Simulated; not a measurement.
# RbCdF$_{3}$ under pressure

Level of theory: DFT PBE, scalar-relativistic, plane waves, PAW. Settings: 420 eV cutoff, 6×6×6 k-mesh, Gaussian smearing of 0.02 eV, no spin polarisation.

Starting point, cell and atoms relaxed:

```yaml
crystal:
  lattice:
    - [4.49290, 0.00000, 0.00000]
    - [0.00000, 4.49290, 0.00000]
    - [0.00000, 0.00000, 4.49290]
  atoms:
    - { symbol: Rb, position: [0.00000, 0.00000, 0.00000] }
    - { symbol: Cd, position: [0.50000, 0.50000, 0.50000] }
    - { symbol: F, position: [0.00000, 0.50000, 0.50000] }
    - { symbol: F, position: [0.50000, 0.00000, 0.50000] }
    - { symbol: F, position: [0.50000, 0.50000, 0.00000] }
```

Cell and atoms are relaxed at each pressure within the symmetry of the start, at zero temperature, so transitions that lower the symmetry aren't seen. The k-mesh given is that at zero pressure and may differ at others. a, b and c are the lengths of the cell vectors above. Gaps are Kohn–Sham gaps over the whole zone.

| P (GPa) | V (Å³/atom) | V/V0 | a (Å) | b (Å) | c (Å) |
| --- | --- | --- | --- | --- | --- |
| -1 | 18.48 | 1.019 | 4.521 | 4.521 | 4.521 |
| 0 | 18.14 | 1.000 | 4.493 | 4.493 | 4.493 |
| 1 | 17.84 | 0.984 | 4.468 | 4.468 | 4.468 |
| 4 | 17.04 | 0.939 | 4.400 | 4.400 | 4.400 |
| 12 | 15.58 | 0.859 | 4.271 | 4.271 | 4.271 |
| 25 | 14.12 | 0.779 | 4.133 | 4.133 | 4.133 |
| 50 | 12.50 | 0.689 | 3.969 | 3.969 | 3.969 |
| 90 | 11.05 | 0.609 | 3.808 | 3.808 | 3.808 |

(1) What bulk modulus and pressure derivative fit these points?

(2) What does pressure do to the gap?

Answers

(1) A third-order Birch–Murnaghan fit gives B0 = 55 GPa and B0' = 4.8.

(2) The gaps are 3.14 eV at -1 GPa, 3.16 eV at 0 GPa, 3.18 eV at 1 GPa, 3.24 eV at 4 GPa, 3.31 eV at 12 GPa, 3.37 eV at 25 GPa, 3.41 eV at 50 GPa, 3.45 eV at 90 GPa.

Symmetry holds off the tilts and polar distortions that many cubic perovskites undergo.

Timing: 16 of the runs behind this (inputs of 5 atoms) took 8.1 to 23 s of wall time each (median 13 s), on one thread of AMD EPYC 7R43 (Zen 3) or Arm Neoverse V1. Of these: PBE cell relaxation, 19 s. Launch command: `dft run input.yaml --threads 1 --pin off --max-ram 2560MiB --backend cpu --events-out ev --progress --plain --runs-dir out`. The hosts were shared with other jobs. The program was a development build.
